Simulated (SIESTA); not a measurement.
Runs of SIESTA 5.4.2 on SiO2 (Cristobalite). Symmetry: P4_12_12, No. 92, tetragonal system. The conventional cell has a = 4.982 Å, b = 4.982 Å, c = 6.963 Å, α = 90.00°, β = 90.00°, γ = 90.00°. Si (site symmetry 2) is surrounded by 4 O at 1.60 to 1.61 Å. Around O (site symmetry 1) lie 2 Si at 1.60 to 1.61 Å. 

```csv
task,level,potentials or basis,k mesh,gap on the mesh (eV),pressure (GPa),V0 of scaled cells (Å³/atom),B0 (GPa),largest force (eV/Å)
equation of state,PBEsol,"PseudoDojo 0.4 standard (PBEsol files), DZP (energy shift 0.003 Ry)",4 × 4 × 3,-,-,(a),152,-
band structure,PBEsol,"PseudoDojo 0.4 standard (PBEsol files), DZP (energy shift 0.003 Ry)",6 × 6 × 4,(b),(c),-,-,0.64
equation of state,LDA,"PseudoDojo 0.4 standard (LDA files), DZP (energy shift 0.003 Ry)",4 × 4 × 3,-,-,14.52,161,-
band structure,LDA,"PseudoDojo 0.4 standard (LDA files), DZP (energy shift 0.003 Ry)",6 × 6 × 4,5.94,1.3,-,-,0.36
```

Alike in all rows: no spin polarisation; cell as given; smearing fermi-dirac 0.05 eV; grid cutoff 800 Ry; energy shift 0.003 Ry.

Q: Estimate the missing entries.

A: (a) 14.94; (b) 6.04; (c) 6.0.

Caveats: the cell was measured hot, at 340 K; the basis of atomic orbitals isn't converged, which shifts pressures, moduli and gaps; the cell was scaled at fixed shape and fractional positions, which overstates the stiffness of a crystal with free parameters, most of all of layers and chains (some runs).

Runs at the PBE level aren't shown here.

Wall-clock times with 12 atoms in the input: LDA band structure, 2.4 min; PBEsol band structure, 2.5 min; LDA equation of state, 15 min; PBEsol equation of state, 16 min. They ran on one thread of Arm Neoverse V1. The times give a sense of scale, and aren't a controlled comparison. The hosts were shared with other jobs.
